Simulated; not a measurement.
## A vibration from a frozen displacement in InP

Level of theory: DFT PBE, scalar-relativistic, plane waves, PAW. The runs took a 420 eV cutoff, a Γ-centred 6×6×6 mesh and Gaussian smearing (0.05 eV). No spin polarisation. Energies are free energies at this smearing, counted from the undisturbed cell; pressure is positive in compression.

Reference structure (relaxed at this level):

```xyz
8
Lattice="5.9601 0.0000 0.0000 0.0000 -5.9601 0.0000 0.0000 0.0000 -5.9601" Properties=species:S:1:pos:R:3 pbc="T T T"
In    0.0000   -2.9800   -2.9800
In    2.9800    0.0000   -2.9800
In    2.9800   -2.9800    0.0000
In    0.0000    0.0000    0.0000
P     4.4701   -4.4701   -4.4701
P     1.4900   -1.4900   -4.4701
P     1.4900   -4.4701   -1.4900
P     4.4701   -1.4900   -1.4900
```

Atom 1 (In) is moved by x along the Cartesian unit vector (-0.707, 0.707, 0.000); the cell and all other atoms stay fixed. The cell's volume is 211.72 Å³; the moved atoms weigh 114.818 u together and the others 468.349 u. Some rows repeat others by symmetry and weren't run.

```
  x (Å)  ΔE (meV/cell) total force on the moved atoms along the move (eV/Å) pressure (GPa)
-0.3000         374.96                                                2.5910          0.5773
-0.2625         284.62                                                2.2298          0.4344
-0.2250         207.54                                                1.8834          0.3120
-0.1875         143.20                                                1.5500          0.2095
-0.1500          91.16                                                1.2271          0.1264
-0.1125          51.07                                                0.9127          0.0623
-0.0750          22.63                                                0.6049          0.0168
-0.0375           5.65                                                0.3014         -0.0105
 0.0000           0.00                                                0.0000         -0.0195
 0.0375           5.65                                               -0.3014         -0.0105
 0.0750          22.63                                               -0.6049          0.0168
 0.1125          51.07                                               -0.9127          0.0623
 0.1500          91.16                                               -1.2271          0.1264
 0.1875         143.20                                               -1.5500          0.2095
 0.2250         207.54                                               -1.8834          0.3120
 0.2625         284.62                                               -2.2298          0.4344
 0.3000         374.96                                               -2.5910          0.5773
```

**Question.** What frequency belongs to this motion?

**Answer.** The force constant is k = −dF/dx = 8.037 eV/Å², from the parabola through x = -0.0375, 0 and 0.0375. In every cell the moved atoms swing against the rest, so the mass is μ = m₁m₂/(m₁ + m₂) = 92.212 u, and ν̃ = 521.5 cm⁻¹ × √(|k|/μ) = 154 cm⁻¹. The pattern needn't be a normal mode: ν̃² is then a weighted mean of the squared nonzero frequencies at the zone centre of this cell, taken without macroscopic field, so it lies between the lowest and the highest of them.

**Question.** How far does the harmonic law reach?

**Answer.** At x = -0.300 Å, kx²/2 = 361.64 meV against the computed 374.96 meV (+3.7 %): the well is still close to harmonic there.

**Question.** The pressure changes with x². What does that say about the frequency under compression?

**Answer.** With E = k(V)x²/2, k ∝ V^(−2γ) and x scaling with the cell as V^(1/3), P − P0 = −∂E/∂V = (2γ − 2/3) ΔE/V. At x = 0.0750 Å, V(P − P0) = 211.72 × 0.03627 / 160.2 eV = 47.93 meV and ΔE = 22.63 meV, so γ = 1/3 + V(P − P0)/(2ΔE) = 1.39. This is the Grüneisen parameter of the motion under uniform scaling of the cell: shrinking the cell evenly by 1 % in volume raises the frequency by about 1.39 %.

Cost: 9 runs of about 3.7 core-minutes in all, on Intel Xeon 6975P-C (Granite Rapids) (shared hosts).

The indium atom sits in a stiffening well: the restoring force grows slightly faster than the displacement throughout the range. Along this direction one In–P bond shortens while another lengthens, so the odd anharmonic terms cancel by symmetry and the even ones remain, with short-range repulsion probably behind the hardening. The same asymmetry of the bond potential explains the rising pressure, since a compressed bond pushes outward more than a stretched one pulls inward.

The 154 cm⁻¹ lies well below the Raman-active optical phonon of InP, but this is no failure of the functional. Moving a single heavy cation mixes that phonon with zone-boundary modes folded into the cubic cell, including soft acoustic ones in which indium takes a large part. The positive Grüneisen parameter likewise reflects mainly the stiff bond-stretching components, which dominate a mean weighted by squared frequency. It therefore doesn't contradict the well-known softening of transverse acoustic zone-boundary modes under pressure in tetrahedral semiconductors, and can't by itself give the sign of the thermal expansion at low temperature.
